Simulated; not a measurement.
Density of states of a AlGaAs2 cell (a crystal with Al and Ga atoms exchanged, relaxed), per eV and atom, broadened by Gaussian smearing of width 0.1 eV and averaged over bins of 0.4 eV, from 8 eV under the Fermi level at most up to where the solved bands end.

Theory: DFT PBE, scalar-relativistic, plane waves, PAW.

Plane waves to 420 eV, a k mesh through Γ of 4×4×4 on the computed 16-atom cell and Gaussian smearing (0.02 eV); no spin polarisation.

```
CELL_PARAMETERS angstrom
4.08164 2.35775 -6.54507
0.00036 -4.71134 -6.54338
-4.08094 2.35776 -6.54464
ATOMIC_POSITIONS crystal
Al 0.00305 0.49877 0.50080
Al 0.50274 0.49894 0.99927
Al 0.50241 0.99942 0.50030
Ga 0.00094 0.99976 0.99958
Ga 0.50198 0.99882 0.99983
Ga 0.00120 0.00090 0.49847
Al 0.00318 0.49879 0.00019
Ga 0.50096 0.49979 0.49925
As 0.87612 0.37523 0.37375
As 0.37598 0.37374 0.87424
As 0.37612 0.87443 0.37466
As 0.87630 0.87218 0.87344
As 0.37572 0.87255 0.87358
As 0.87535 0.87223 0.37434
As 0.87618 0.37460 0.87434
As 0.37589 0.37216 0.37282
```

```tsv
E − E_F (eV)	total	As 4p	Ga 4p	Al 3p	Ga 4s
-6.75	0.071	0.031	0.002	0.002	0.033
-6.35	0.608	0.263	0.017	0.022	0.254
-5.95	0.464	0.218	0.017	0.017	0.112
-5.55	0.485	0.247	0.022	0.020	0.041
-5.15	0.270	0.139	0.011	0.013	0.018
-4.75	0.192	0.098	0.010	0.008	0.018
-4.35	0.105	0.055	0.005	0.004	0.006
-3.95	0.239	0.138	0.038	0.036	0.006
-3.55	0.558	0.327	0.086	0.080	0.015
-3.15	0.872	0.524	0.139	0.136	0.019
-2.75	0.478	0.304	0.082	0.082	0.002
-2.35	0.972	0.630	0.145	0.142	0.017
-1.95	0.826	0.562	0.113	0.108	0.011
-1.55	0.705	0.514	0.093	0.081	0.003
-1.15	0.396	0.302	0.050	0.036	0.001
-0.75	0.212	0.172	0.022	0.014	0.000
-0.35	0.047	0.040	0.004	0.002	0.000
0.05	0.001	0.000	0.000	0.000	0.000
0.45	0.009	0.001	0.000	0.001	0.003
0.85	0.042	0.007	0.006	0.005	0.012
```

The columns after the total are the largest Löwdin projections on the valence shells of the potentials, so they needn't add up, and the weight of a shell that a potential lacks goes to other orbitals. The cell has a gap on the mesh of 0.65 eV.

Cost: 2 runs of about 7.1 core-minutes in all (earlier runs that led there not counted), on Intel Xeon Processor @ 2.50GHz (Skylake/Cascade Lake) (shared hosts).